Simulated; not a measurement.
## What moves the pressure of LaMg?

```
CELL_PARAMETERS angstrom
3.97752 0.00000 0.00000
0.00000 3.97752 0.00000
0.00000 0.00000 3.97752
ATOMIC_POSITIONS crystal
La 0.50000 0.50000 0.50000
Mg 0.00000 0.00000 0.00000
```

Atom numbers follow the list: La1, Mg2.

The conventional cell has a = 3.978 Å, b = 3.978 Å, c = 3.978 Å, α = 90.00°, β = 90.00°, γ = 90.00°. La (atom 1) has 8 Mg at 3.44 Å as nearest neighbours. Mg (atom 2) has 8 La at 3.44 Å as nearest neighbours.

The cell is the one relaxed in the Materials Project (mp-1104), not relaxed further here; entries there can be hypothetical.

All numbers below come from an electronic-structure code, DFT, PBEsol, all-electron LAPW, scalar-relativistic.

The runs use a Γ-centred 8×8×8 k mesh, Fermi–Dirac smearing of 0.08 eV, basis error target 0.25 meV/atom, no spin polarisation.

Spin–orbit coupling is off unless a change turns it on.

In this reference run the pressure is -1.6 GPa (positive in compression). Each change below is made alone, on the same k mesh, with fractional coordinates held unless an atom is moved; x, y and z are the Cartesian axes.

Task: Order the changes by the shift of the pressure, most negative first.
A. no relativity
B. functional r2scan
C. functional lda
D. atom 1 (La) moved by (0.0000, 0.0000, 0.0500) Å
E. volume scaled by 1.025
F. functional pbe

Result: C (-1.3 GPa), E (-0.7 GPa), D (0.0 GPa), A (+0.6 GPa), F (+1.5 GPa), B (+1.8 GPa).

Cost: 7 timed runs behind this (inputs of 2 atoms) took 7.5 to 28 s of wall time each (median 11 s), on one thread (processor not recorded). The program was a development build.
